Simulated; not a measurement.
# TaNi3 (Fmmm): equation of state

Aim: energy against volume of TaNi3 in PBEsol, for its equilibrium volume and stiffness.

Everything below comes from runs of the program. Logs are shortened: lines on timing, memory, paths and dates and some standing lists are left out, and cuts for length are marked.

### Step 1. The structure

It takes space group Fmmm (No. 69, orthorhombic). The conventional cell has a = 5.093 Å, b = 5.102 Å, c = 7.409 Å, α = 90.00°, β = 90.00°, γ = 90.00°. Ta (site symmetry mmm) is surrounded by 12 Ni at 2.55 to 2.58 Å. Around Ni (site symmetry 222) lie 8 Ni at 2.55 to 2.58 Å and 4 Ta at 2.58 Å. Ni (site symmetry mmm) is surrounded by 4 Ta at 2.55 Å and 8 Ni at 2.58 Å.

The cell comes from a database or a generator and needn't be the stable form of this composition.

### Step 2. Equation of state, PBEsol, collinear spin, ferromagnetic start

Potentials or basis: all-electron LAPW, scalar-relativistic.

This step only gathers the single runs of the series.

Results:

- Equilibrium volume: 11.90 Å³/atom
- Bulk modulus at fixed shape and positions: 245 GPa
- Pressure derivative of the bulk modulus: 4.5

Energy against volume, from the lowest point:
```csv
volume (Å³/atom),energy (meV/atom)
11.311,23.94
11.551,7.59
11.792,0.00
12.033,0.25
12.273,7.51
12.514,21.04
12.755,40.18
```

Caveat: the cell was scaled at fixed shape and fractional positions, which overstates the stiffness of a crystal with free parameters, most of all of layers and chains; the starting moments weren't kept.

The PBEsol equation of state behind this (4 atoms in its input) took 8.4 min of wall time on 4 threads of Arm Neoverse V2. The host was shared, so the time is rough. The program was a development build.
